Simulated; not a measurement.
ZrP2O7, one structure, two calculations

Cell: a COD entry, ions relaxed with PBE at fixed cell.

Space group Pa-3 (No. 205); a = 8.2450 Å.

```csv
site,Wyckoff,site symmetry,x,y,z
Zr,4a,.-3.,0.0000,0.0000,0.0000
P,8c,.3.,0.3895,0.3895,0.3895
O13,24d,1,0.2183,0.4009,0.4505
O37,4b,.-3.,0.5000,0.5000,0.5000
```

One atom of each set is listed.

First run. The numbers come from a DFT calculation (PBE, plane waves and PAW, scalar-relativistic, 420 eV cutoff, Γ-centred 3×3×3 k-points, Fermi–Dirac smearing 0.02 eV).

| site | V_zz (10²¹ V/m²) | η |
| --- | --- | --- |
| Zr | -7.43 | 0.00 |
| P | 5.54 | 0.00 |
| O13 | 8.68 | 0.08 |
| O37 | 15.88 | 0.00 |

Second run. The same atoms and settings, except that the functional is r2SCAN and the cutoff is 500 eV.

Question: What does the second run give?

Answer: 

```json
{"site": "Zr", "V_zz": "-7.62", "η": "0.00", "change of V_zz": "-0.19"}
{"site": "P", "V_zz": "5.77", "η": "0.00", "change of V_zz": "+0.23"}
{"site": "O13", "V_zz": "8.77", "η": "0.09", "change of V_zz": "+0.09"}
{"site": "O37", "V_zz": "16.11", "η": "0.00", "change of V_zz": "+0.23"}
```

The largest change of V_zz is on O37, from 15.88 to 16.11. In per cent, |V_zz| changes by +3 on Zr, +4 on P, +1 on O (all sites that start above 0.5).

Without spin–orbit coupling (the program notes it for Zr) the gradients can shift by some per cent, and by up to a factor of two, as the program warns. The database positions were far from equilibrium, so the relaxed structure may not be the compound's real one.
For the first run: At this cell the PBE pressure is 13 GPa, so with PBE the cell would grow if it were relaxed. The entry's cell may itself be off.
For the second run: At this cell the r2SCAN pressure is 8 GPa, so with r2SCAN the cell would grow if it were relaxed. The largest force is 0.6 eV/Å, so the atoms aren't at the calculated equilibrium and relaxing them would move these values.

Run times: of two timed runs behind this (inputs of 40 atoms), the shorter took 1.8 min of wall time and the longer 6 min, on one thread of Arm Neoverse V1. Launch command: `dft run input.yaml --threads 1 --pin off --max-ram 3072MiB --backend cpu --events-out ev --progress --plain --runs-dir out`. The hosts were shared with other jobs. The program was a development build.
